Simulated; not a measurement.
Pb:

```
Pb
1.0
     0.00000    2.47502    2.47502
     2.47502    0.00000    2.47502
     2.47502    2.47502    0.00000
Pb
1
Cartesian
  0.0000 0.0000 0.0000
```

```yaml
Program: an electronic-structure code
Task: relaxation of cell and atoms
Functional: RPBE
Dispersion: D3(BJ)
Potentials_or_basis: built-in PAW
Cutoff: "420 eV (not typed: the program's choice for these potentials)"
k_mesh: 9 × 9 × 9
Occupations: fermi-dirac, width 0.05 eV
Spin: no spin polarisation
```

At the start: volume 30.32 Å³/atom.

Where does the relaxation end?

It ends after 6 steps and the volume is 22.91 Å³/atom (-24.4 %); space group Fm-3m (No. 225, to 0.05 Å).

The path:
```
step  energy change (eV)  largest force (eV/Å)  volume (Å³)
   1              0.0000                0.0000        30.32
   2             -0.3932                0.0000        26.02
   3             -0.5102                0.0000        22.22
   4             -0.5178                0.0000        23.11
   5             -0.5186                0.0000        22.91
   6             -0.5179                0.0000        22.91
```

Final structure:
```yaml
crystal:
  lattice:
    - [0.00000, 2.25422, 2.25422]
    - [2.25422, 0.00000, 2.25422]
    - [2.25422, 2.25422, 0.00000]
  atoms:
    - { symbol: Pb, position: [0.00000, 0.00000, 0.00000] }
```

The cell as given is a measured one (30.32 Å³/atom); RPBE+D3(BJ) puts the equilibrium volume -24.4 % from it, thermal expansion not counted.

Caveat: the volume moved by over 15 %; the plane-wave basis is chosen anew once the cell has moved, so the energies of steps on either side of that aren't comparable; the volume moved by -24 % from the deposited cell, more than functionals usually miss; pairwise dispersion overbinds metals, which lowers pressure and volume; the PAW data sets come from PBE, with cores solved anew for the run's functional, which leaves a small shift of forces and pressure.

The RPBE+D3(BJ) cell relaxation behind this took 2.8 s of wall time on 2 threads of Arm Neoverse V1, with a peak memory of 0.29 GiB. The command was `dft run input.yaml --threads 2 --pin off --max-ram 5632MiB --backend cpu --events-out ev --progress --plain --runs-dir out`. The host was shared, so the time is rough. The program was a development build.
